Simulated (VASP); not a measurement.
# GeP (I4mm) in VASP: single point with BLYP+D3

Aim: the single point of GeP with BLYP+D3.

Everything below comes from runs of VASP 6.6.1. Logs are shortened: lines on timing, memory, paths and dates and some standing lists are left out, and cuts for length are marked.

### 1 The structure

Symmetry: I4mm, No. 107, tetragonal system. The conventional cell has a = 3.534 Å, b = 3.534 Å, c = 5.718 Å, α = 90.00°, β = 90.00°, γ = 90.00°. Ge (site symmetry 4mm) has 5 P at 2.38 to 2.54 Å as nearest neighbours. P (site symmetry 4mm) is surrounded by 5 Ge at 2.38 to 2.54 Å.

The cell comes from a database or a generator and needn't be the stable form of this composition.

### 2 Single point, BLYP+D3

INCAR reads:

```
SYSTEM = GeP
  PREC = Accurate
  ENCUT = 500
  EDIFF = 1E-6
  ISMEAR = 0
  SIGMA = 0.01
  LREAL = .False.
  LASPH = .True.
  NELM = 80
  ALGO = Normal
  ISIF = 2
  LWAVE = .False.
  LCHARG = .False.
  GGA = B5
  ALDAX = 1.0
  AGGAX = 1.0
  AGGAC = 1.0
  ALDAC = 0.0
  IVDW = 11
  VDW_S6 = 1.0
  VDW_S8 = 1.682
  VDW_SR = 1.094
  VDW_SR8 = 1.0
  NBANDS = 12
```

KPOINTS reads:

```
regular mesh
0
Gamma
  11 11 11
  0 0 0
```

POSCAR reads:

```
GeP
1.0
   -1.7667865330      1.7667865330      2.8588954017
    1.7667865330     -1.7667865330      2.8588954017
    1.7667865330      1.7667865330     -2.8588954017
Ge P
1 1
Direct
    0.0052746600      0.0052746600      0.0000000000
    0.4217263400      0.4217263400      0.0000000000
```

Potentials or basis: VASP PAW PBE potentials, release 64 (Ge, P).

The run is started by

```
> cat potpaw_PBE.64/Ge/POTCAR potpaw_PBE.64/P/POTCAR > POTCAR
> mpirun -np 1 vasp_std > vasp.out
```

OUTCAR:

```text
SYSTEM = GeP
   PREC = Accurate
   ENCUT = 500
   EDIFF = 1E-6
   ISMEAR = 0
   LREAL = .False.
   LASPH = .True.
   NELM = 80
   ISIF = 2
   GGA = B5
   IVDW = 11
 IVDW          = 11

 ion  position               nearest neighbor table
   1  0.005  0.005  0.000-   2 2.38   2 2.54   2 2.54   2 2.54   2 2.54
   2  0.422  0.422  0.000-   1 2.38   1 2.54   1 2.54   1 2.54   1 2.54

  LATTYP: Found a body centered tetragonal cell.
 ALAT       =     3.5335730660
 C/A-ratio  =     1.6181328917

  Lattice vectors:

 A1 = (  -1.7667865330,   1.7667865330,   2.8588954017)
 A2 = (   1.7667865330,  -1.7667865330,   2.8588954017)
 A3 = (   1.7667865330,   1.7667865330,  -2.8588954017)

Analysis of symmetry for initial positions (statically):
=====================================================================
 Subroutine PRICEL returns:
 Original cell was already a primitive cell.

 Routine SETGRP: Setting up the symmetry group for a
 body centered tetragonal supercell.

 Subroutine GETGRP returns: Found  8 space group operations
 (whereof  8 operations were pure point group operations)
 out of a pool of 16 trial point group operations.

The static configuration has the point symmetry C_4v.

Analysis of symmetry for dynamics (positions and initial velocities):
=====================================================================
 Subroutine PRICEL returns:
 Original cell was already a primitive cell.

 Routine SETGRP: Setting up the symmetry group for a
 body centered tetragonal supercell.

 Subroutine GETGRP returns: Found  8 space group operations
 (whereof  8 operations were pure point group operations)
 out of a pool of 16 trial point group operations.

The dynamic configuration has the point symmetry C_4v.

 Subroutine INISYM returns: Found  8 space group operations
 (whereof  8 operations are pure point group operations),
 and found     1 'primitive' translations

----------------------------------------------------------------------------------------

                                     Primitive cell

  volume of cell :      35.6966

  direct lattice vectors                    reciprocal lattice vectors
    -1.766786533  1.766786533  2.858895402     0.000000000  0.282999667  0.174892722
     1.766786533 -1.766786533  2.858895402     0.282999667  0.000000000  0.174892722
     1.766786533  1.766786533 -2.858895402     0.282999667  0.282999667  0.000000000

  length of vectors
     3.796887176  3.796887176  3.796887176     0.332680441  0.332680441  0.400221967

  position of ions in fractional coordinates (direct lattice)
     0.005274660  0.005274660  0.000000000
     0.421726340  0.421726340  0.000000000

  ion indices of the primitive-cell ions
   primitive index   ion index
                 1           1
                 2           2

----------------------------------------------------------------------------------------

 KPOINTS: regular mesh

Automatic generation of k-mesh.
 Grid dimensions read from file:
 generate k-points for:   11   11   11

 Generating k-lattice:

  Cartesian coordinates                     Fractional coordinates (reciprocal lattice)
     0.000000000  0.025727242  0.015899338     0.090909091  0.000000000  0.000000000
     0.025727242  0.000000000  0.015899338     0.000000000  0.090909091  0.000000000
     0.025727242  0.025727242  0.000000000     0.000000000  0.000000000  0.090909091

  Length of vectors
     0.030243676  0.030243676  0.036383815

  Shift w.r.t. Gamma in fractional coordinates (k-lattice)
     0.000000000  0.000000000  0.000000000

 Subroutine IBZKPT returns following result:
 ===========================================

 Found    126 irreducible k-points:

 Following reciprocal coordinates:
            Coordinates               Weight
  0.000000  0.000000  0.000000      1.000000
  0.090909  0.000000 -0.000000      8.000000
  0.181818  0.000000 -0.000000      8.000000
  0.272727  0.000000 -0.000000      8.000000
  0.363636  0.000000 -0.000000      8.000000
  0.454545  0.000000 -0.000000      8.000000
[... 16 lines left out ...]
 -0.272727  0.181818  0.000000     16.000000
 -0.181818  0.181818  0.000000      4.000000
 [... further k-points ...]
   k-points           NKPTS =    126   k-points in BZ     NKDIM =    126   number of bands    NBANDS=     12
   number of dos      NEDOS =    301   number of ions     NIONS =      2
   total plane-waves  NPLWV =  21952
   dimension x,y,z NGX =    28 NGY =   28 NGZ =   28
   dimension x,y,z NGXF=    56 NGYF=   56 NGZF=   56
   ions per type =               1   1
   NGX,Y,Z   is equivalent  to a cutoff of  12.26, 12.26, 12.26 a.u.
   NGXF,Y,Z  is equivalent  to a cutoff of  24.52, 24.52, 24.52 a.u.
 SYSTEM =  GeP
   PREC   = accura    normal or accurate (medium, high low for compatibility)
   ISTART =      0    job   : 0-new  1-cont  2-samecut
   ICHARG =      2    charge: 1-file 2-atom 10-const
   ISPIN  =      1    spin polarized calculation?
   LNONCOLLINEAR =      F non collinear calculations
   LSORBIT =      F    spin-orbit coupling
   LASPH  =      T    aspherical Exc in radial PAW
   ENCUT  =  500.0 eV  36.75 Ry    6.06 a.u.   6.92  6.92  6.92*2*pi/ulx,y,z
   NELM   =     80;   NELMIN=  2; NELMDL= -5     # of ELM steps
   EDIFF  = 0.1E-05   stopping-criterion for ELM
   LREAL  =      F    real-space projection
   EDIFFG = 0.1E-04   stopping-criterion for IOM
   NSW    =      0    number of steps for IOM
   IBRION =     -1    ionic relax: 0-MD 1-quasi-New 2-CG
   NFREE  =      0    steps in history (QN), initial steepest desc. (CG)
   ISIF   =      2    stress and relaxation
   ISYM   =      2    0-nonsym 1-usesym 2-fastsym
   POTIM  = 0.5000    time-step for ionic-motion
   TEBEG  =    0.0;   TEEND  =   0.0 temperature during run
   PSTRESS=    0.0 pullay stress
   NELECT =       9.0000    total number of electrons
   NUPDOWN=      -1.0000    fix difference up-down
   EMIN   =  10.00;   EMAX   =-10.00  energy-range for DOS
   EFERMI =   0.00;   METHOD = LEGACY
   ISMEAR =     0;   SIGMA  =   0.01  broadening in eV -4-tet -1-fermi 0-gaus
   EFERMI_NEDOS =   21; number of points for ismear=-14 and -15
   IALGO  =     38    algorithm
   IMIX   =      4    mixing-type and parameters
     AMIX     =   0.40;   BMIX     =  1.00
     AMIX_MAG =   1.60;   BMIX_MAG =  1.00
  volume/ion in A,a.u.               =      17.85       120.45
  Fermi-wavevector in a.u.,A,eV,Ry     =   1.034221  1.954395 14.552981  1.069614
  Thomas-Fermi vector in A             =   2.168506
   LORBIT       =      0    0 simple, 1 ext, 2 COOP (PROOUT), +10 PAW based schemes
   GGA     = B5    functional components
   LHFCALC =     F    Hartree Fock is set to
   AEXX    =    0.0000 exact exchange contribution
   IVDW    =    11    specifies the selected vdW correction
   LEPSILON=     F    determine dielectric tensor
   LRPA    =     F    only Hartree local field effects (RPA)
 non-spin polarized calculation
 Gauss-broadening in eV      SIGMA  =   0.01
  energy-cutoff  :      500.00
  volume of cell :       35.70
 maximum number of plane-waves:       923
   NGX = 13   NGY = 13   NGZ = 13

 number of electron       8.9999999 magnetization

 Free energy of the ion-electron system (eV)
  ---------------------------------------------------
  ext. energy  EPLUGINS =         0.00000000
  ---------------------------------------------------
  free energy    TOTEN  =        -8.10077731 eV

  energy without entropy =       -8.10074114  energy(sigma->0) =       -8.10075922

 E-fermi :   7.0187     XC(G=0):  -9.6452

 val. band max:        6.9076041419   @ k =  -0.3636  -0.3636   0.0909
 cond. band min:       7.0229498766   @ k =  -0.0909  -0.1818   0.0909
 fundamental gap:      0.1153457347
 Fermi energy:         7.0187213734

 k-point     1 :       0.0000    0.0000    0.0000
  band No.  band energies     occupation
      1      -7.5755      2.00000
      2       5.2915      2.00000
      3       5.4149      2.00000
      4       5.4149      2.00000
      5       5.7478      2.00000
      6      10.2893      0.00000
      7      11.4109      0.00000
      8      11.4109      0.00000
      9      12.4234      0.00000
     10      15.0997      0.00000
     11      16.2588      0.00000
     12      16.2588      0.00000

 k-point     2 :       0.0909    0.0000   -0.0000
  band No.  band energies     occupation
      1      -7.4539      2.00000
      2       3.7340      2.00000
      3       5.4446      2.00000
      4       5.5106      2.00000
      5       6.7668      2.00000
      6      10.0391      0.00000
      7      11.3184      0.00000
      8      11.4715      0.00000
      9      12.7220      0.00000
     10      14.9970      0.00000
     11      14.9987      0.00000
     12      16.2319      0.00000

 k-point     3 :       0.1818    0.0000   -0.0000
  band No.  band energies     occupation
      1      -7.0916      2.00000
      2       1.9703      2.00000
      3       5.1775      2.00000
      4       5.5433      2.00000
      5       7.6284      0.00000
      6       9.4516      0.00000
      7      10.8329      0.00000
      8      11.7173      0.00000
      9      13.4978      0.00000
     10      14.5681      0.00000
     11      14.5760      0.00000
     12      17.2582      0.00000

 k-point     4 :       0.2727    0.0000   -0.0000
  band No.  band energies     occupation
      1      -6.4989      2.00000
      2       0.2323      2.00000
      3       4.8063      2.00000
      4       5.7275      2.00000
      5       7.9602      0.00000
      6       9.0029      0.00000
      7       9.9536      0.00000
      8      11.5357      0.00000
      9      14.3285      0.00000
     10      15.1209      0.00000
     11      15.4089      0.00000
     12      18.8858      0.00000

 k-point     5 :       0.3636    0.0000   -0.0000
  band No.  band energies     occupation
      1      -5.7080      2.00000
      2      -1.3622      2.00000
      3       4.5115      2.00000
      4       5.9907      2.00000
      5       7.8422      0.00000
      6       9.0341      0.00000
      7       9.0652      0.00000
      8      10.8575      0.00000
      9      15.5999      0.00000
     10      16.2507      0.00000
     11      17.1056      0.00000
     12      20.5675      0.00000
[... 228 lines left out ...]
      1      -4.9049      2.00000
      2      -1.6867      2.00000
      3       3.3223      2.00000
      4       4.6049      2.00000
      5       5.6274      2.00000
      6       9.5162      0.00000
      7      11.4124      0.00000
      8      12.8326      0.00000
      9      14.0219      0.00000
     10      18.0663      0.00000
     11      19.1011      0.00000
     12      20.2433      0.00000

 k-point    22 :      -0.3636    0.1818    0.0000
  band No.  band energies     occupation
      1      -5.7257      2.00000
      2      -0.3490      2.00000
      3       3.6434      2.00000
      4       4.4047      2.00000
      5       6.2091      2.00000
      6       9.8143      0.00000
      7      10.9711      0.00000
      8      12.1856      0.00000
      9      14.2507      0.00000
     10      16.4714      0.00000
     11      18.3142      0.00000
     12      19.7604      0.00000

 k-point    23 :      -0.2727    0.1818    0.0000
  band No.  band energies     occupation
      1      -6.4032      2.00000
      2       1.0643      2.00000
      3       3.9810      2.00000
      4       4.2315      2.00000
      5       7.2348      0.00000
      6       9.9996      0.00000
      7      10.6874      0.00000
      8      11.4996      0.00000
      9      14.4281      0.00000
     10      15.1727      0.00000
     11      17.0142      0.00000
     12      18.4792      0.00000

 k-point    24 :      -0.1818    0.1818    0.0000
  band No.  band energies     occupation
      1      -6.8677      2.00000
      2       2.1210      2.00000
      3       4.1776      2.00000
      4       4.5803      2.00000
      5       8.3391      0.00000
      6      10.2025      0.00000
      7      10.2401      0.00000
      8      10.9866      0.00000
      9      13.8310      0.00000
     10      14.5506      0.00000
     11      16.5310      0.00000
     12      17.3222      0.00000

 [... further k-points ...]

------------------------ aborting loop because EDIFF is reached ----------------------------------------

 Edisp (eV)   -0.74817

 E8    (eV) :    -0.4875

  FORCE on cell =-STRESS in cart. coord.  units (eV):
  Direction    XX          YY          ZZ          XY          YZ          ZX
  --------------------------------------------------------------------------------------
  -------------------------------------------------------------------------------------
  Total       1.60036     1.60036     1.54931     0.00000    -0.00000     0.00000
  in kB      71.82938    71.82938    69.53799     0.00000    -0.00000     0.00000
  external pressure =       71.07 kB  Pullay stress =        0.00 kB

 VOLUME and BASIS-vectors are now :
 -----------------------------------------------------------------------------
  energy-cutoff  :      500.00
  volume of cell :       35.70
      direct lattice vectors                 reciprocal lattice vectors
    -1.766786533  1.766786533  2.858895402     0.000000000  0.282999667  0.174892722
     1.766786533 -1.766786533  2.858895402     0.282999667  0.000000000  0.174892722
     1.766786533  1.766786533 -2.858895402     0.282999667  0.282999667  0.000000000

 POSITION                                       TOTAL-FORCE (eV/Angst)
 -----------------------------------------------------------------------------------
      0.00000      0.00000      0.03016         0.000000      0.000000     -0.140922
      0.00000      0.00000      2.41134        -0.000000     -0.000000      0.140922
 -----------------------------------------------------------------------------------
    total drift:                                0.000000      0.000000      0.000088

  FREE ENERGIE OF THE ION-ELECTRON SYSTEM (eV)
  ---------------------------------------------------
  free  energy   TOTEN  =        -8.8489483216 eV

  energy  without entropy=       -8.8489121568  energy(sigma->0) =       -8.84893024
```

Wall time 65 s (1 thread of Intel Xeon Platinum 8375C at 2.90GHz (Ice Lake), shared host); peak memory 0.2 GiB.

What came out:

* Free energy: -8.8489 eV
* Pressure: 7.1 GPa
* Largest force: 0.141 eV/Å
* Band gap on the k mesh: none (metal or under the smearing width)
* Dispersion energy per atom: -0.374 eV

Forces on the atoms (eV/Å):
```
Ge   0.000  0.000 -0.141
P    0.000  0.000  0.141
```

Levels at points of the mesh, in eV from the Fermi level:
```csv
k point,band 2,band 3,band 4,band 5,band 6,band 7,band 8,band 9
"(0.00, 0.00, 0.00)",-1.73,-1.60,-1.60,-1.27,3.27,4.39,4.39,5.40
```

Caveat: the PAW data sets were made with another functional, which shifts forces and pressure a little; pairwise dispersion overbinds metals, which lowers pressure and volume.
